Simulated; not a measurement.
**Sensitivity of the gradients in ZnIn₂O₄ to the input**

This input was run with an electronic-structure code:

```yaml
crystal:
  lattice:
    - [0.0, 4.52758, 4.52758]
    - [4.52758, 0.0, 4.52758]
    - [4.52758, 4.52758, 0.0]
  atoms:
    - { symbol: Zn, position: [0.75, 0.75, 0.75], spin: 0.2 }
    - { symbol: Zn, position: [0.5, 0.5, 0.5], spin: 0.2 }
    - { symbol: In, position: [0.125, 0.125, 0.625], spin: 0.2 }
    - { symbol: In, position: [0.125, 0.625, 0.125], spin: 0.2 }
    - { symbol: In, position: [0.625, 0.125, 0.125], spin: 0.2 }
    - { symbol: In, position: [0.125, 0.125, 0.125], spin: 0.2 }
    - { symbol: O, position: [0.881105, 0.881105, 0.881105], spin: 0.2 }
    - { symbol: O, position: [0.356685, 0.881105, 0.881105], spin: 0.2 }
    - { symbol: O, position: [0.881105, 0.356685, 0.881105], spin: 0.2 }
    - { symbol: O, position: [0.881105, 0.881105, 0.356685], spin: 0.2 }
    - { symbol: O, position: [0.368895, 0.368895, 0.893315], spin: 0.2 }
    - { symbol: O, position: [0.368895, 0.893315, 0.368895], spin: 0.2 }
    - { symbol: O, position: [0.368895, 0.368895, 0.368895], spin: 0.2 }
    - { symbol: O, position: [0.893315, 0.368895, 0.368895], spin: 0.2 }
kpoints:
  mp_grid: { grid: [5, 5, 5] }
scf:
  occupations: { method: fermi_dirac, width: 0.02 }
hamiltonian:
  xc: pbe
  pseudopotentials: { kind: paw, frozen_core: stored }
output:
  forces: true
  stress: true
  populations: true
  efg: { quadrupole_moments_barn: { Zn: 0.122, In: 0.772, O: -0.02558 } }
magnetization:
  spin_polarized: true
```

```sh
dft run input.yaml --threads 1 --pin off --max-ram 3072MiB --backend cpu --events-out ev --progress --plain --runs-dir out
```

It converged. Of its output the block on the nuclei alone is shown, without the SCF iterations, energies, forces and stress (one atom of each set):

```
--- PAW observables at the nuclei: V_zz in 10²¹ V/m², potentials from the cell's mean, atoms counted from 1 ---
  atom   1  Zn V_zz =    +0.000000   η = 0.0000   by run symmetry: forbidden   C_q = +0.0000 MHz
            electrostatic potential = -3945.947066 V   contact ρ = 166586.632088 e/Å³   contact ρ_s (e/Å³): all electrons +0.000025, valence +0.000025
  atom   3  In V_zz =    -2.417279   η = 0.0000   by run symmetry: allowed   C_q = -45.1231 MHz
            electrostatic potential = -7939.554288 V   contact ρ = 1132931.305742 e/Å³   contact ρ_s (e/Å³): all electrons +0.000055, valence +0.000054
  atom   7  O  V_zz =    +3.819166   η = 0.0000   by run symmetry: allowed   C_q = -2.3622 MHz
            electrostatic potential = -625.449181 V   contact ρ = 2158.244131 e/Å³   contact ρ_s (e/Å³): all electrons -0.000009, valence -0.000011
```

Question: Can these gradients be trusted, and how do they compare with a run on standard settings?

Answer: They agree with the standard run. Against the standard input the change is `magnetization`: not typed → {spin_polarized: true}. A site carries the number of its first atom; V_zz in 10²¹ V/m².

| site | atom | V_zz standard | η standard | V_zz here | η here |
| --- | --- | --- | --- | --- | --- |
| In | 3 | -2.42 | 0.00 | -2.42 | 0.00 |
| O | 7 | 3.82 | 0.00 | 3.82 | 0.00 |

All printed values agree. Sites without a gradient aren't listed. SCF iterations: 6 and 14. New warnings: seeded moment not kept.

On the reference run: Without spin–orbit coupling (the program notes it for In) the gradients can shift by some per cent, and by up to a factor of two, as the program warns.

Cost: of two timed runs behind this (inputs of 14 atoms), the shorter took 3.9 s of wall time and the longer 10 s, on one thread of AMD EPYC 9R45 (Zen 5). The hosts were shared, so the times are rough. The program was a development build.
